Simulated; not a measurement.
Runs of the program on SrC2. It takes space group I4/mmm (No. 139, tetragonal). Conventional cell: a = 4.114 Å, b = 4.114 Å, c = 6.766 Å, α = 90.00°, β = 90.00°, γ = 90.00°. Sr (site symmetry 4/mmm) is surrounded by 10 C at 2.79 to 2.97 Å. C (site symmetry 4mm) has 1 C at 1.19 Å as nearest neighbours.

```tsv
level	k mesh	points for each segment of the path	gap on the mesh (eV)	pressure (GPa)	largest force (eV/Å)
PBE0	6 × 6 × 6	4	3.97	-	5.78
PBEsol	9 × 9 × 9	14	1.85	(a)	(b)
LDA	9 × 9 × 9	14	(c)	2.5	6.01
HSE06	6 × 6 × 6	4	3.22	-	5.81
```

Alike in all rows: task band structure; potentials or basis built-in PAW; no spin polarisation; cell as given; cutoff (eV) 420; smearing fermi-dirac 0.05 eV.

Q: Fill in the values left out.

A: (a) 5.0; (b) 6.62; (c) 1.82.

Caveats: the PAW data sets come from PBE, with cores solved anew for the run's functional, which leaves a small shift of forces and pressure; forces of over 1 eV/Å show positions far from the minimum, so gaps and moduli don't describe the material at rest; the k mesh misses the band edges, so the gap on the mesh is wider than the one along the path (some runs).

A k mesh can miss the band edges, and the runs leave out spin-orbit coupling on Sr.

Not every run made on this cell is shown here.

Cost: 4 timed runs behind this (inputs of 3 atoms) took 4 to 49 s of wall time each, on 1 to 2 threads of various AMD EPYC, Arm Neoverse and Intel Xeon processors, plus one NVIDIA H100 GPU for 2 of the runs. Of these: PBEsol band structure, 4 s on 2 threads; HSE06 band structure, 49 s on one NVIDIA H100 GPU, with 2 threads. This isn't a like-for-like benchmark. The hosts were shared, and the program was a development build.
